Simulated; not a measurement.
MnBr2:

```
CELL_PARAMETERS angstrom
3.82000 0.00000 0.00000
-1.91000 3.30822 0.00000
0.00000 0.00000 6.19000
ATOMIC_POSITIONS crystal
Br 0.66667 0.33333 0.75000
Br 0.33333 0.66667 0.25000
Mn 0.00000 0.00000 0.00000
```

Base run:

```yaml
Program: an electronic-structure code
Functional: PBE0
Potentials_or_basis: built-in PAW
Cutoff: 420 eV
Density_cutoff: 1680 eV
k_mesh: 6 × 6 × 4
Occupations: fermi-dirac, width 0.05 eV
Spin: collinear spin, ferromagnetic start
Starting_moments: "[0.0, 0.0, 4.0] μB"
```

Its results: band gap on the k mesh 4.66 eV, indirect (least direct gap 4.79 eV); net moment 5.00 μB per cell; site moments Br +0.08; Mn +4.57 μB; largest force 0.234 eV/Å.

Problem. After a change of settings the same cell gave: band gap on the k mesh 3.91 eV, indirect (least direct gap 4.04 eV); net moment 5.00 μB per cell; site moments Br +0.08; Mn +4.57 μB; largest force 0.239 eV/Å. Which change was it?
A. functional from PBE0 to PBEsol; k mesh from 6 × 6 × 4 to 8 × 8 × 5
B. functional from PBE0 to HSE06
C. functional from PBE0 to r2SCAN; cutoff from 420 eV to 500 eV; density cutoff from 1680 eV to 2000 eV; k mesh from 6 × 6 × 4 to 8 × 8 × 5
D. functional from PBE0 to LDA; k mesh from 6 × 6 × 4 to 8 × 8 × 5

Solution. B.

Caveats: the magnetic or orbital state may not be the lowest; the cell's inner coordinates are idealised or old, which leaves forces on the atoms; the PAW data sets come from PBE, with cores solved anew for the run's functional, which leaves a small shift of forces and pressure.

Not every run made on this cell is shown here.

Time and hardware: 5 timed runs behind this (inputs of 3 atoms) took 6.2 s to 1.8 min of wall time each (median 51 s), on 1 to 2 threads of various AMD EPYC and Intel Xeon processors, plus one NVIDIA H100 GPU for 2 of the runs. Among them: PBEsol band structure, 6.2 s on 2 threads; HSE06 band structure, 1.8 min on one NVIDIA H100 GPU, with 2 threads. This isn't a like-for-like benchmark. The hosts were shared, so the times are rough. The program was a development build.
